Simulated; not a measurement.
A run of the program:

Contents of input.yaml:

```yaml
crystal:
  lattice:
    - [2.577, 1.4878316437, 4.6402766666]
    - [-2.577, 1.4878316437, 4.6402766666]
    - [0.0, -2.9756632874, 4.6402766666]
  atoms:
    - { symbol: Ta, position: [0.4991, 0.4991, 0.4991] }
    - { symbol: Ta, position: [0.9991, 0.9991, 0.9991] }
    - { symbol: O, position: [0.1363, 0.77357, 0.38073] }
    - { symbol: O, position: [0.77357, 0.38073, 0.1363] }
    - { symbol: O, position: [0.38073, 0.1363, 0.77357] }
    - { symbol: O, position: [0.88073, 0.27357, 0.6363] }
    - { symbol: O, position: [0.6363, 0.88073, 0.27357] }
    - { symbol: O, position: [0.27357, 0.6363, 0.88073] }
    - { symbol: Li, position: [0.2192, 0.2192, 0.2192] }
    - { symbol: Li, position: [0.7192, 0.7192, 0.7192] }
hamiltonian:
  xc: pbe
  pseudopotentials: { kind: paw }
kpoints:
  mp_grid: { grid: [5, 5, 5] }
scf:
  occupations: { method: fermi_dirac, width: 0.05 }
output:
  forces: true
  stress: true
  eigenvalues: true
relax:
  f_tol: 0.01
  max_steps: 40
```

Potentials or basis: built-in PAW.

Launch:

```bash
$ dft run input.yaml --threads 4 --pin off --max-ram 11264MiB --backend cpu --events-out ev --progress --plain --runs-dir out
```

Hardware: 4 threads of Arm Neoverse V1, on a shared host.

Q: How long does it take, and how much memory?

A: Run time: 10 s on 4 threads of Arm Neoverse V1, on a shared host, peak memory 0.45 GiB. Counts: scf iterations 21, plane waves 2115, k points 19, bands 44, ion steps 4.
